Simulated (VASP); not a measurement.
A run of VASP 6.6.1 is set up as follows.

Contents of INCAR:

```
SYSTEM = BiF3
  PREC = Accurate
  ENCUT = 520
  EDIFF = 1E-6
  ISMEAR = 0
  SIGMA = 0.1
  LREAL = .False.
  LASPH = .True.
  NELM = 100
  ALGO = Fast
  ISIF = 2
  LWAVE = .False.
  LCHARG = .True.
  GGA = PE
  LELF = .True.
  LVHAR = .True.
  NBANDS = 26
```

KPOINTS

```
Automatic mesh
0
Gamma
  6 6 6
  0 0 0
```

The input POSCAR:

```
BiF3
1.0
    0.0000000000      2.8926500000      2.8926500000
    2.8926500000      0.0000000000      2.8926500000
    2.8926500000      2.8926500000      0.0000000000
Bi F
1 3
Direct
    0.0000000000      0.0000000000      0.0000000000
    0.5000000000      0.5000000000      0.5000000000
    0.2500000000      0.2500000000      0.2500000000
    0.7500000000      0.7500000000      0.7500000000
```

Potentials or basis: VASP PAW PBE potentials, release 64 (Bi_d, F).

Launch:

```console
$ cat potpaw_PBE.64/Bi_d/POTCAR potpaw_PBE.64/F/POTCAR > POTCAR
$ mpirun -np 1 vasp_std > vasp.out
```

(1) What does it give for the band gap on the k mesh?

(2) Estimate the pressure.

Answers

(1) 4.06 eV, indirect (least direct gap 4.26 eV).

(2) -0.1 GPa.

Caveat: spin-orbit coupling is left out, which as a rule narrows the gap of such compounds by several tenths of an eV.

Run time: the PBE single point behind this (4 atoms in its input) took 14 s (wall time) on one MPI rank of Intel Xeon 6975P-C (Granite Rapids). The host was shared with other jobs, which can slow a run.
